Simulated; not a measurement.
Li2CaGeO4, a database entry at a rescaled volume

```
O Ca Ge Li
1.0
    -2.58193    2.58193    3.31217
     2.58193   -2.58193    3.31217
     2.58193    2.58193   -3.31217
O Ca Ge Li
4 1 1 2
Direct
  0.34800 0.34800 0.39800
  0.65200 0.05000 0.00000
  0.95000 0.95000 0.60200
  0.05000 0.65200 0.00000
  0.50000 0.50000 0.00000
  0.00000 0.00000 0.00000
  0.75000 0.25000 0.50000
  0.25000 0.75000 0.50000
```

Method: r2SCAN, no spin polarisation; PAW, plane waves to 500 eV, 7×7×7 Γ-centred mesh, fermi-dirac occupations (width 0.1 eV), atoms fixed.

(1) What do density and ELF say about some of the short contacts?

(2) Metal or insulator? Give the gap.

(3) Where is the largest force?

(4) Is the cell too large or too small?

(5) What is the formation energy?

Origin: a database entry at a rescaled volume.

Answers

(1) O–Ge at 1.76 Å: least valence density 1.07 e/Å³ and ELF 0.47 there. O–Li at 1.98 Å: least valence density 0.18 e/Å³ and ELF 0.04 there, a closed-shell (ionic or weak) contact. Ca–O at 2.41 Å: least valence density 0.23 e/Å³ and ELF 0.07 there, a closed-shell (ionic or weak) contact. Both are smooth PAW fields, read partly inside the augmentation spheres.

(2) The gap is 5.03 eV, indirect (the least direct gap found is 5.17 eV).

(3) The largest is on O3 (and as large on other atoms): 0.33 eV/Å, components (-0.21, -0.21, 0.13). It makes 168° with the line to a nearest neighbour, Ge6 at 1.76 Å, pointing away from it.

(4) The pressure is -1.2 GPa (compression positive), so with the atoms held at these fractions the cell would first shrink.

(5) -2.45 eV an atom against the elements' usual phases (free molecules for gases, crystals otherwise, with no correction for O₂ or N₂), so it is bound against them; other compounds may still compete. Relaxing would lower it.

Timing: the run behind this (8 atoms in its input) took 2.6 min on one thread (processor not recorded). The program was a development build.
